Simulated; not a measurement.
# Hf3Ge (I4/mmm): single point with PBEsol

Aim: the single point of Hf3Ge with PBEsol.

Program: an electronic-structure code. These are calculated values, not measurements. Logs are shortened: lines on timing, memory, paths and dates and some standing lists are left out, and cuts for length are marked.

**1. The cell of the first run**

The structure is tetragonal, space group I4/mmm (No. 139). The conventional cell has a = 4.188 Å, b = 4.188 Å, c = 9.276 Å, α = 90.00°, β = 90.00°, γ = 90.00°. Hf (site symmetry 4/mmm) is surrounded by 4 Ge at 2.96 Å and 8 Hf at 3.12 Å. Hf (site symmetry -4m2) is surrounded by 8 Hf at 2.96 to 3.12 Å and 4 Ge at 3.12 Å. Ge (site symmetry 4/mmm) has 12 Hf at 2.96 to 3.12 Å as nearest neighbours.

The cell comes from a database or a generator and needn't be the stable form of this composition.

**2. Single point, PBEsol (strain_z = 0)**

Input file input.yaml:

```yaml
crystal:
  lattice:
    - [-2.093974, 2.093974, 4.63807]
    - [2.093974, -2.093974, 4.63807]
    - [2.093974, 2.093974, -4.63807]
  atoms:
    - { symbol: Hf, position: [0.5, 0.5, 0.0] }
    - { symbol: Hf, position: [0.25, 0.75, 0.5] }
    - { symbol: Hf, position: [0.75, 0.25, 0.5] }
    - { symbol: Ge, position: [0.0, 0.0, 0.0] }
kpoints:
  mp_grid: { grid: [9, 9, 9] }
scf:
  occupations: { method: fermi_dirac, width: 0.05 }
hamiltonian:
  xc: pbesol
  pseudopotentials: { kind: all_electron, lapw: { basis_error: 0.002 } }
output:
  forces: true
  stress: true
  eigenvalues: true
```

Potentials or basis: all-electron LAPW, scalar-relativistic.

Run with:

```sh
> dft run input.yaml --threads 2 --pin off --max-ram 8192MiB --backend cpu --events-out ev --progress --plain --runs-dir out
```

Output:

```text
Warning: RAYON_NUM_THREADS=2 ignored (pool sized by the plan → 2); use --threads N
LAPW: plane waves up to 7.715 Å⁻¹, error target 2.0e-3 eV per atom; small_component_spin mean_spin; Ge in spheres of 1.481 Å, 22 of its electrons in bands, Dirac shells []; Hf in spheres of 1.481 Å, 36 of its electrons in bands, Dirac shells [] (how accurate: hamiltonian.pseudopotentials.lapw.basis_error, Limitations)
Engine: dft, aarch64-unknown-linux-gnu
Pseudopotentials: kind: all_electron
Pseudopotential: Hf, LAPW, valence charge 36, lapw/all_electron/scalar/gaussian/Hf, Koelling and Harmon's equation, gaussian nucleus
Pseudopotential: Ge, LAPW, valence charge 22, lapw/all_electron/scalar/gaussian/Ge, Koelling and Harmon's equation, gaussian nucleus
Functional definition: PBEsol
  exchange = pbesol_x
  correlation = pbesol_c
Crystal: 4 atoms, lattice volume = 81.347 Å³
Basis set: ecut = 226.77946439627823 eV, 615 PW (Γ), FFT grids on a1+a3, a2+a3, a3, exchange–correlation at level 2
Bands: 78, of which v1, the nominal top of the filled ones, is band 65 counted from 1 (64 counted from 0)
Symmetry: 16 space group operations
Space group: I4/mmm (ITA 139), of the structure as read, at distance tolerance 4.3e-5 Å
k-points: 75 of 729
Non-local potential: Hf, projectors of the file, none
Non-local potential: Ge, projectors of the file, none
Initial density: superposition of atomic densities (chi_scale 0.1, normalization cell, long waves kept (reshape's long-wave potential 0.00 eV rms))
Initial wavefunctions: plane waves of lowest kinetic energy (no species holds an atomic orbital)
Functional: x = pbesol(κ = 0.804, μ = 0.12345679012345678), c = pbesol(β = 0.046)
iter 1 solved again at ethr=7.19e-4 eV; its pass at ethr=1.00e-1 eV (dr2=9.35e-1 eV) is discarded
SCF iter   1: F=—  HF=-1287457.355118 eV  |F-HF|=—  |Δ(HF+E_count)|=         —  Δρ=2.71e-2  dr2=9.35e-1  ethr=7.19e-4  ⟨swp⟩=2.0  Hψ=36000  notcnv=0
preconditioner: auto → Kerker (q_TF=auto, 2.950 Å⁻¹)  [metal: Δε(μ)=0.022 eV  Ē_g=18.590 eV  σ=0.050 eV  W_gap=0.11  n_scr=32 (ndim 8)  ℏωp=38.2 eV  f_vac=0.000  D(μ)=1.78/eV (n_scr^D=10)]
SCF iter   2: F=—  HF=-1287456.947327 eV  |F-HF|=—  |Δ(HF+E_count)|=   4.08e-1  Δρ=1.72e-2  dr2=4.01e-1  ethr=7.19e-4  ⟨swp⟩=2.0  Hψ=18594  notcnv=0
SCF iter   3: F=—  HF=-1287456.859675 eV  |F-HF|=—  |Δ(HF+E_count)|=   8.77e-2  Δρ=1.21e-2  dr2=2.01e-1  ethr=3.09e-4  ⟨swp⟩=2.0  Hψ=17615  notcnv=0
SCF iter   4: F=—  HF=-1287456.796220 eV  |F-HF|=—  |Δ(HF+E_count)|=   6.35e-2  Δρ=5.76e-3  dr2=5.06e-2  ethr=1.55e-4  ⟨swp⟩=2.0  Hψ=17315  notcnv=0
SCF iter   5: F=—  HF=-1287456.790068 eV  |F-HF|=—  |Δ(HF+E_count)|=         —  Δρ=2.06e-3  dr2=5.95e-3  ethr=3.89e-5  ⟨swp⟩=2.0  Hψ=17795  notcnv=0
the basis was enlarged: its passes take 395.4 KiB over the memory plan, 2 of 2 planned eigensolver slots
SCF iter   6: F=—  HF=-1287456.785514 eV  |F-HF|=—  |Δ(HF+E_count)|=   4.55e-3  Δρ=9.25e-4  dr2=8.24e-4  ethr=4.58e-6  ⟨swp⟩=2.0  Hψ=17719  notcnv=0
SCF iter   7: F=—  HF=-1287456.785458 eV  |F-HF|=—  |Δ(HF+E_count)|=   5.67e-5  Δρ=4.50e-4  dr2=2.61e-4  ethr=6.34e-7  ⟨swp⟩=2.0  Hψ=17715  notcnv=0
SCF iter   8: F=—  HF=-1287456.785463 eV  |F-HF|=—  |Δ(HF+E_count)|=   5.61e-6  Δρ=2.26e-4  dr2=1.17e-4  ethr=2.01e-7  ⟨swp⟩=2.0  Hψ=17715  notcnv=0
SCF iter   9: F=—  HF=-1287456.785446 eV  |F-HF|=—  |Δ(HF+E_count)|=   1.70e-5  Δρ=9.94e-5  dr2=2.28e-5  ethr=8.99e-8  ⟨swp⟩=2.0  Hψ=17715  notcnv=0
SCF iter  10: F=—  HF=-1287456.785436 eV  |F-HF|=—  |Δ(HF+E_count)|=   1.05e-5  Δρ=5.79e-5  dr2=6.83e-6  ethr=1.76e-8  ⟨swp⟩=2.0  Hψ=17715  notcnv=0
SCF iter  11: F=—  HF=-1287456.785433 eV  |F-HF|=—  |Δ(HF+E_count)|=   2.79e-6  Δρ=3.37e-5  dr2=1.66e-6  ethr=5.26e-9  ⟨swp⟩=2.0  Hψ=17715  notcnv=0
iter 12 solved again at ethr=1.27e-10 eV; its pass at ethr=1.28e-9 eV (dr2=1.66e-7 eV) is discarded
SCF iter  12: F=—  HF=-1287456.785433 eV  |F-HF|=—  |Δ(HF+E_count)|=   2.04e-7  Δρ=9.78e-6  dr2=1.66e-7  ethr=1.27e-10  ⟨swp⟩=2.0  Hψ=29730  notcnv=0
SCF iter  13: F=-1287456.785433 eV  HF=-1287456.785433 eV  |F-HF|=1.00e-8  |Δ(HF+E_count)|=   4.53e-7  Δρ=5.65e-6  dr2=2.97e-8  ethr=1.27e-10  ⟨swp⟩=2.0  Hψ=17715  notcnv=0
SCF 1 converged in 13 iterations: F = -1287456.785433 eV  dr2 = 2.97e-8
SCF converged after 13 iterations
Free energy (F): -1287456.785433 eV
Harris-Foulkes:  -1287456.785433 eV  (|F-HF|=1.00e-8)
Internal energy: -1287456.765466 eV  (E = F + TS)
E sigma→0 (E₀):  -1287456.775449 eV
Entropy (-TS):   -0.019967 eV (-4.992 meV/atom)
Fermi energy:    19.627731 eV
--- Per-component energies (eV) ---
  E_band       = -6180.626087
  E_kinetic    = 1427166.175109
  E_xc         = -27001.553607
  E_electrostatic = -2687621.386968  (all electrons and nuclei)
  E_smearing   = -0.019967  (= −TS)
  E_closure    = 0.000000  (closes the sum)
  E_atoms      = -1287427.032658  (free atoms, spherical and without spin; not in F)
  Σ components = -1287456.785433   (vs F -1287456.785433, Δ=0.00e0)
  Basis errors (estimates in eV, not in F): energy 4.0e-4 per atom: plane waves 3.3e-4 (1.8e-4 summed), levels above the bands 3.2e-64, relativity 8.2e-8, radial functions 7.4e-5, core shells 9.5e-7; eigenvalues (radial functions only) 2.3e-6; not estimated: angular momenta, meshes, grids; target (lapw.basis_error) 2.0e-3; muffin-tin radii Ge 1.481 Å, Hf 1.481 Å
--- Forces (eV/Å), atoms counted from 1 ---
  atom   1  Hf    -0.00000000    -0.00000000     0.00000000
  atom   2  Hf     0.00000000     0.00000000     0.00000000
  atom   3  Hf     0.00000000    -0.00000000     0.00000000
  atom   4  Ge     0.00000000    -0.00000000     0.00000000
  max |Σ_I F_I| component: 6.94e-18 eV/Å
--- Stress (GPa, compression-positive) ---
       -4.710355       0.000000       0.000000
        0.000000      -4.710355       0.000000
        0.000000       0.000000      -4.399148
  P = ⅓ Tr σ = -4.6066 GPa (-46.066 kbar)
--- Band table (eV; the first three rows and the last of 75) ---
  k-point 0: bands = ["-181.6917", "-181.6868", "-181.6234", "-181.6234", "-181.6207", "-181.4185", "-181.4185", "-181.4027", "-181.4027", "-181.4027", "-181.4027", "-181.3903", "-181.3903", "-181.3698", "-181.3698", "-143.5003", "-90.8099", "-90.8057", "-90.8057", "-42.3569", "-42.1377", "-42.0472", "-11.2595", "-11.1299", "-11.1299", "-11.0921", "-11.0921", "-10.7965", "-10.5604", "-10.3853", "-10.3853", "-4.7675", "-4.7590", "-4.7536", "-4.7536", "-4.7526", "7.5927", "7.5927", "7.6616", "7.6708", "7.6994", "7.6994", "7.7069", "7.8679", "7.8747", "7.8747", "7.8847", "7.8984", "7.9038", "7.9038", "7.9073", "7.9324", "7.9488", "7.9488", "7.9624", "7.9625", "7.9625", "9.3429", "15.4799", "16.2810", "17.4298", "17.4298", "18.0472", "18.7236", "19.1785", "19.8566", "20.0916", "20.0916", "21.8079", "21.9221", "23.5465", "23.5465", "23.6509", "23.6999", "23.6999", "25.7252", "27.0222", "27.9424"]
  k-point 1: bands = ["-181.6917", "-181.6868", "-181.6234", "-181.6234", "-181.6207", "-181.4185", "-181.4185", "-181.4027", "-181.4027", "-181.4027", "-181.4027", "-181.3903", "-181.3903", "-181.3698", "-181.3698", "-143.5003", "-90.8099", "-90.8057", "-90.8057", "-42.3560", "-42.1328", "-42.0528", "-11.2561", "-11.1547", "-11.1337", "-11.0910", "-11.0067", "-10.7826", "-10.5671", "-10.4846", "-10.3782", "-4.7661", "-4.7580", "-4.7539", "-4.7534", "-4.7520", "7.5922", "7.5931", "7.6619", "7.6710", "7.6983", "7.6991", "7.7073", "7.8700", "7.8747", "7.8805", "7.8891", "7.9004", "7.9017", "7.9050", "7.9059", "7.9304", "7.9421", "7.9519", "7.9525", "7.9582", "7.9657", "9.5693", "15.6015", "16.4281", "16.6360", "17.2986", "18.3112", "19.0142", "19.0889", "19.5060", "20.1516", "20.6618", "21.6533", "22.2486", "22.9239", "23.4306", "23.5955", "23.8898", "25.1841", "25.3647", "26.3909", "27.1994"]
  k-point 2: bands = ["-181.6917", "-181.6868", "-181.6234", "-181.6234", "-181.6207", "-181.4185", "-181.4185", "-181.4027", "-181.4027", "-181.4027", "-181.4027", "-181.3903", "-181.3903", "-181.3698", "-181.3698", "-143.5003", "-90.8099", "-90.8057", "-90.8057", "-42.3541", "-42.1202", "-42.0669", "-11.2693", "-11.2107", "-11.1420", "-11.0586", "-10.7859", "-10.7536", "-10.7293", "-10.5913", "-10.3606", "-4.7648", "-4.7560", "-4.7547", "-4.7532", "-4.7504", "7.5920", "7.5938", "7.6629", "7.6712", "7.6964", "7.6985", "7.7082", "7.8738", "7.8748", "7.8905", "7.8946", "7.8981", "7.9003", "7.9099", "7.9122", "7.9255", "7.9257", "7.9279", "7.9495", "7.9636", "7.9751", "10.1444", "14.9261", "16.7224", "16.9026", "17.1283", "18.3964", "18.6198", "18.9479", "19.9288", "19.9907", "21.2996", "21.7478", "22.0736", "22.8488", "23.0729", "23.7328", "23.7659", "25.1401", "25.7542", "26.4877", "26.7298"]
  k-point 74: bands = ["-181.6917", "-181.6868", "-181.6234", "-181.6234", "-181.6207", "-181.4185", "-181.4185", "-181.4027", "-181.4027", "-181.4027", "-181.4027", "-181.3903", "-181.3903", "-181.3698", "-181.3698", "-143.5003", "-90.8099", "-90.8057", "-90.8057", "-42.3513", "-42.1404", "-42.0501", "-11.2678", "-11.2617", "-10.9992", "-10.9233", "-10.9044", "-10.8706", "-10.7932", "-10.4208", "-10.4131", "-4.7666", "-4.7584", "-4.7549", "-4.7549", "-4.7543", "7.5925", "7.5938", "7.6668", "7.6740", "7.7003", "7.7010", "7.7079", "7.8649", "7.8763", "7.8769", "7.8949", "7.8970", "7.9031", "7.9034", "7.9091", "7.9296", "7.9475", "7.9484", "7.9586", "7.9588", "7.9602", "10.2954", "13.7469", "16.2234", "16.9482", "17.9109", "17.9813", "18.6016", "18.6233", "19.0495", "19.6927", "21.3845", "21.9743", "23.0364", "23.2223", "23.6360", "23.9802", "24.8414", "25.2690", "25.6285", "25.9226", "26.4850"]
```

Run time: 82 s. Hardware: 2 threads of Arm Neoverse V1, shared host; peak memory 0.94 GiB.

Results:

```
Free energy            : -1287456.7854 eV
Pressure               : -4.6 GPa
Band gap on the k mesh : none (metal or under the smearing width)
```

The run has no spin-orbit coupling, so splittings on Hf are missing.
